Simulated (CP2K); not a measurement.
## MnRh under changes of volume

One of the cells (14.103 Å³/atom); the others are scaled copies at fixed shape and fractional positions:

```
Rh Mn
1.0
     3.04400    0.00000    0.00000
     0.00000    3.04400    0.00000
     0.00000    0.00000    3.04400
Rh Mn
1 1
Direct
  0.50000 0.50000 0.50000
  0.00000 0.00000 0.00000
```

| Item | Value |
| --- | --- |
| Program | CP2K 2026.2 |
| Functional | LDA |
| Potentials or basis | GTH_POTENTIALS Rh GTH-PADE-q17, Mn GTH-PADE-q15; TZVP-MOLOPT-PBE-GTH, TZVP-MOLOPT-SR-GTH basis |
| Density cutoff | 6803 eV |
| k mesh | 9 × 9 × 9 |
| Occupations | fermi-dirac, width 0.1 eV |
| Spin | collinear spin, ferromagnetic start |
| Starting moments | [0.6, 4.0] μB |

```csv
volume (Å³/atom),energy over the lowest point (meV/atom),pressure (GPa),moment (μB per cell)
13.257,0.00,-9.4,4.04
13.539,20.14,-13.1,4.06
13.821,46.45,-16.3,4.07
14.103,78.15,-19.2,4.08
14.385,114.60,-21.6,4.09
14.667,?,?,?
14.949,199.38,-25.6,4.12
```

Problem. What does the run at 14.667 Å³/atom give?

Solution. Energy over the lowest point 155.19 meV/atom; pressure -23.8 GPa; moment 4.10 μB per cell.

Worked out: A Birch-Murnaghan fit of order 3 (a polynomial in V^(-2/3)) to the other rows has no minimum within the range. It gives 155.18 meV/atom at 14.667 Å³/atom, against the run's 155.19, and -dE/dV = -24.1 GPa, against -23.8. A straight line through the other rows of the moment, of slope 0.0446 μB per Å³/atom, gives 4.11 μB, against the run's 4.10.

Energies are extrapolated to zero smearing.

Caveats: the basis of atomic orbitals isn't converged, which shifts pressures, moduli and gaps.

Run times: 7 timed runs behind this (LDA single point; inputs of 2 atoms) took 2.8 to 5.9 min of wall time each (median 4.9 min), on one thread of Arm Neoverse V2. Launch command: `OMP_NUM_THREADS=1 cp2k.psmp -i mnrh_eos.inp -o mnrh_eos.out`. The hosts were shared with other jobs, which can slow a run.
